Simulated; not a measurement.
Crystal: TaRu.

```xyz
2
Lattice="3.1870 0.0000 0.0000 0.0000 3.1870 0.0000 0.0000 0.0000 3.1870" Properties=species:S:1:pos:R:3 pbc="T T T"
Ta    1.5935    1.5935    1.5935
Ru    0.0000    0.0000    0.0000
```

Base run:

| Property | Result |
| --- | --- |
| Program | unnamed code |
| Functional | BLYP |
| Potentials or basis | built-in PAW |
| Cutoff | 420 eV (not typed: the program's choice for these potentials) |
| k mesh | 8 × 8 × 8 |
| Occupations | fermi-dirac, width 0.05 eV |
| Spin | no spin polarisation |

Its results: band gap on the k mesh none (metal or under the smearing width); pressure 6.3 GPa.

Problem. The run is repeated on the same cell with these changes: functional from BLYP to r2SCAN; cutoff from 420 eV (not typed: the program's choice for these potentials) to 500 eV (not typed: the program's choice for these potentials). What comes out?

Solution. Band gap on the k mesh none (metal or under the smearing width); pressure -7.4 GPa.

Caveats: spin-orbit coupling is left out, which moves the levels of the heavy elements; the PAW data sets come from PBE, with cores solved anew for the run's functional, which leaves a small shift of forces and pressure.

Wall time of the runs with 2 atoms in the input: BLYP band structure, 1.7 s; r2SCAN band structure, 4 s. They ran on 2 threads of Arm Neoverse V1. This isn't a like-for-like benchmark. The hosts were shared, so the times are rough. The program was a development build.
